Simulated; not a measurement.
A relaxation computed with an electronic-structure code, from input to last step.

```yaml
crystal:
  lattice:
    - [3.1475996067, 0.0, 0.0]
    - [-1.5737998034, 2.7259012203, 0.0]
    - [0.0, 0.0, 3.4798857387]
  atoms:
    - { symbol: Hf, position: [0.0, 0.0, 0.0] }
    - { symbol: B, position: [0.3333333333, 0.6666666667, 0.5] }
    - { symbol: B, position: [0.6666666667, 0.3333333333, 0.5] }
basis:
  ecutwfc: 420
kpoints:
  mp_grid: { grid: [15, 15, 12] }
hamiltonian:
  xc: pbe
scf:
  occupations: { method: gaussian, width: 0.1 }
output:
  forces: true
  stress: true
  eigenvalues: true
relax:
  adjacent_minimum: "off"
  f_tol: 0.01
  max_steps: 60
  cell: { stress_tol: 0.1 }
```

```bash
dft run input.yaml --threads 1 --pin off --max-ram 1331MiB --backend cpu --events-out ev --progress --plain --runs-dir out
```

The calculation used DFT PBE, scalar-relativistic, plane waves, PAW.

Of 4 frames 3 are shown, positions in Å and forces in eV/Å; the SCF threshold varies from step to step. Steps run on the plane waves of an earlier cell, with a Pulay correction in the pressure. The basis is chosen afresh for the last frame, the zero of the energies, and at times for earlier ones too; energy and pressure step there, also at an unchanged geometry.

```xyz
3
Lattice="3.1476 0.0000 0.0000 -1.5738 2.7259 0.0000 0.0000 0.0000 3.4799" Properties=species:S:1:pos:R:3:forces:R:3 pbc="T T T" step=1 free_energy_over_end_meV_per_atom=0.06 pressure_GPa=0.08
Hf    0.0000    0.0000    0.0000    0.0000    0.0000    0.0000
B     0.0000    1.8173    1.7399    0.0000    0.0000    0.0000
B     1.5738    0.9086    1.7399    0.0000    0.0000    0.0000
3
Lattice="3.1446 0.0000 0.0000 -1.5723 2.7233 0.0000 0.0000 0.0000 3.4924" Properties=species:S:1:pos:R:3:forces:R:3 pbc="T T T" step=2 free_energy_over_end_meV_per_atom=0.04 pressure_GPa=-0.25
Hf    0.0000    0.0000    0.0000    0.0000    0.0000    0.0000
B     0.0000    1.8156    1.7462    0.0000    0.0000    0.0000
B     1.5723    0.9078    1.7462    0.0000    0.0000    0.0000
3
Lattice="3.1454 0.0000 0.0000 -1.5727 2.7240 0.0000 0.0000 0.0000 3.4874" Properties=species:S:1:pos:R:3:forces:R:3 pbc="T T T" step=4 free_energy_over_end_meV_per_atom=0.00 pressure_GPa=-0.04
Hf    0.0000    0.0000    0.0000    0.0000    0.0000    0.0000
B     0.0000    1.8160    1.7437    0.0000    0.0000    0.0000
B     1.5727    0.9080    1.7437    0.0000    0.0000    0.0000
```

Spin–orbit coupling is left out, which can shift energies with elements as heavy as these.

Run time: the PBE cell relaxation behind this (3 atoms in its input) needed 25 s on one thread (processor not recorded). The program was a development build.
